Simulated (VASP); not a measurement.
Wanted: the native input for a VASP 6.6.1 run.

```yaml
Task: single point
Functional: PBE
Potentials_or_basis: VASP PAW PBE potentials, release 64 (Zr_sv, O)
Cutoff: 520 eV
k_mesh: 4 × 4 × 4
Occupations: fermi-dirac, width 0.05 eV
Spin: no spin polarisation
Hubbard_terms: Zr d U = 6 eV
Further_INCAR_settings: ALGO = Normal; EDIFF = 1e-07
```

The structure of ZrO2 lies in POSCAR:

```
ZrO2
1.0
    5.2600000000      0.0000000000      0.0000000000
    0.0000000000      5.0680000000      0.0000000000
    0.0000000000      0.0000000000      5.0770000000
Zr O
4 8
Direct
    0.5300000000      0.7330000000      0.2500000000
    0.4700000000      0.2670000000      0.7500000000
    0.0300000000      0.2670000000      0.2500000000
    0.9700000000      0.7330000000      0.7500000000
    0.7290000000      0.4630000000      0.5000000000
    0.2710000000      0.5370000000      0.0000000000
    0.2290000000      0.5370000000      0.5000000000
    0.7710000000      0.4630000000      0.0000000000
    0.8610000000      0.9320000000      0.3940000000
    0.1390000000      0.0680000000      0.8940000000
    0.3610000000      0.0680000000      0.3940000000
    0.6390000000      0.9320000000      0.8940000000
```

Measurements of this composition are mostly on another form, of space group No. 14.

One way to write it, as run:

INCAR

```
PREC = Accurate
ENCUT = 520
EDIFF = 1E-7
ISMEAR = -1
SIGMA = 0.05
LREAL = F
LASPH = T
NELM = 100
ALGO = Normal
ISIF = 2
LWAVE = F
LCHARG = F
LMAXMIX = 4
LDAU = T
LDAUTYPE = 2
LDAUL = 2 -1
LDAUU = 6 0
LDAUJ = 0 0
LDAUPRINT = 1
GGA = PE
```

KPOINTS

```
Automatic mesh
0
Gamma
  4 4 4
```

Potentials or basis: VASP PAW PBE potentials, release 64 (Zr_sv, O).

Command:

```sh
$ cat potpaw_PBE.64/Zr_sv/POTCAR potpaw_PBE.64/O/POTCAR > POTCAR
$ mpirun -np 1 vasp_std > vasp.out
```

Results of the run:

The pressure is 21.0 GPa and the largest force is 0.546 eV/Å. The band gap on the k mesh is 4.86 eV, indirect (least direct gap 5.08 eV).

Wall time 3.3 min on 1 thread of Intel(R) Xeon(R) 6975P-C (Granite Rapids), with other jobs on the host, peak memory 0.32 GiB.
